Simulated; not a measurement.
MnAu:

```
Au Mn
1.0
     3.20776    0.00000    0.00000
     0.00000    3.20776    0.00000
     0.00000    0.00000    3.20776
Au Mn
1 1
Cartesian
  0.0000 0.0000 0.0000
  1.6039 1.6039 1.6039
```

The cell comes from a database or a generator and needn't be the stable form of this composition.

Base run:

| Quantity | Value |
| --- | --- |
| Program | unnamed code |
| Functional | PBE |
| Potentials or basis | all-electron LAPW, scalar-relativistic |
| Cutoff | 252 eV (chosen from the basis error) |
| Basis error allowed | 0.001 eV/atom |
| k mesh | 8 × 8 × 8 |
| Occupations | fermi-dirac, width 0.05 eV |
| Spin | no spin polarisation |

Its results: band gap on the k mesh none (metal or under the smearing width); pressure -17.6 GPa.

Task: The run is repeated on the same cell with these changes: spin from no spin polarisation to collinear spin, ferromagnetic start. What comes out?

Result: Band gap on the k mesh none (metal or under the smearing width); pressure 0.6 GPa; net moment 4.06 μB per cell; site moments Au +0.06; Mn +3.96 μB.

Timing: of two timed runs behind this (PBE single point; inputs of 2 atoms), the shorter took 6.7 s of wall time and the longer 15 s, on 2 threads of Arm Neoverse V2. The hosts were shared with other jobs. The program was a development build.
